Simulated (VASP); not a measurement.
## LuBi2ClO4 under changes of volume

One of the cells (15.554 Å³/atom); the others are scaled copies at fixed shape and fractional positions:

```xyz
8
Lattice="3.7870 0.0000 0.0000 0.0000 3.7870 0.0000 0.0000 0.0000 8.6764" Properties=species:S:1:pos:R:3 pbc="T T T"
Bi    1.8935    1.8935    2.4563
Bi    1.8935    1.8935    6.2201
Lu    0.0000    0.0000    0.0000
Cl    0.0000    0.0000    4.3382
O     0.0000    1.8935    1.3253
O     1.8935    0.0000    1.3253
O     0.0000    1.8935    7.3512
O     1.8935    0.0000    7.3512
```

| Item | Value |
| --- | --- |
| Program | VASP 6.6.1 |
| Functional | LDA |
| Potentials or basis | VASP PAW PBE potentials, release 64 (Bi_d, Lu, Cl, O) |
| Cutoff | 520 eV |
| k mesh | 6 × 6 × 4 |
| Occupations | gaussian, width 0.02 eV |
| Spin | no spin polarisation |

```tsv
volume (Å³/atom)	energy over the lowest point (meV/atom)	pressure (GPa)	gap on the mesh (eV)	largest force (eV/Å)
14.932	?	?	?	?
15.243	3.26	3.0	1.14	0.350
15.554	0.00	0.0	1.09	0.008
15.865	2.15	-2.6	1.04	0.308
16.177	9.12	-4.9	0.99	0.600
```

What does the run at 14.932 Å³/atom give?

Energy over the lowest point 12.52 meV/atom; pressure 6.2 GPa; gap on the mesh 1.19 eV; largest force 0.717 eV/Å.

Worked out: A Birch-Murnaghan fit of order 2 (a polynomial in V^(-2/3)) to the other rows has its minimum at 15.58 Å³/atom with B0 = V·E''(V) = 137 GPa at fixed shape and positions, which overstates the stiffness. It gives 12.41 meV/atom at 14.932 Å³/atom, against the run's 12.52, and -dE/dV = 6.3 GPa, against 6.2. A straight line through the other rows of the gap, of slope -2.52 eV per unit of ln V, extrapolates to 1.19 eV, against the run's 1.19.

Energies are extrapolated to zero smearing.

Caveats: the PAW data sets were made with another functional, which shifts forces and pressure a little; spin-orbit coupling is left out, which as a rule narrows the gap of such compounds by several tenths of an eV.

A mesh can miss the band edges.

Run times: 5 timed runs behind this (LDA equation of state; inputs of 8 atoms) took 39 to 56 s of wall time each (median 42 s), on 4 MPI ranks of Intel Xeon Platinum 8488C (Sapphire Rapids). Launch command: `mpirun -np 4 vasp_std > vasp.out`. The hosts were shared, so the times are rough.
